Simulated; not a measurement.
## CaS (Oldhamite): the effect of functional

CaS (Oldhamite):

```xyz
2
Lattice="0.0000 2.8618 2.8618 2.8618 0.0000 2.8618 2.8618 2.8618 0.0000" Properties=species:S:1:pos:R:3 pbc="T T T"
Ca    0.0000    0.0000    0.0000
S     2.8618    2.8618    2.8618
```

The cell isn't the ideal one: volume scaled by 1.02.

Alike in all runs:

```yaml
Program: an electronic-structure code
Task: single point
Potentials_or_basis: all-electron LAPW, scalar-relativistic
Basis_error_allowed: 0.001 eV/atom
k_mesh: 8 × 8 × 8
Occupations: fermi-dirac, width 0.05 eV
Spin: no spin polarisation
```

```csv
functional,cutoff,gap on the mesh (eV),pressure (GPa)
LDA,164 eV (chosen from the basis error),2.18,-4.8
PBEsol,164 eV (chosen from the basis error),2.27,-2.7
r2SCAN,165 eV (chosen from the basis error),?,?
```

Problem. What does the run with functional r2SCAN give?

Solution. gap on the mesh 2.84 eV; pressure -0.9 GPa.

A k mesh can miss the band edges.

Runs at the PBE level aren't shown here.

Wall times with 2 atoms in the input: LDA single point, 3.4 s; PBEsol single point, 4.1 s; r2SCAN single point, 5.8 s. They ran on one thread of AMD EPYC 7R43 (Zen 3). Each time covers all that its run computed. The hosts were shared, so the times are rough. The program was a development build.
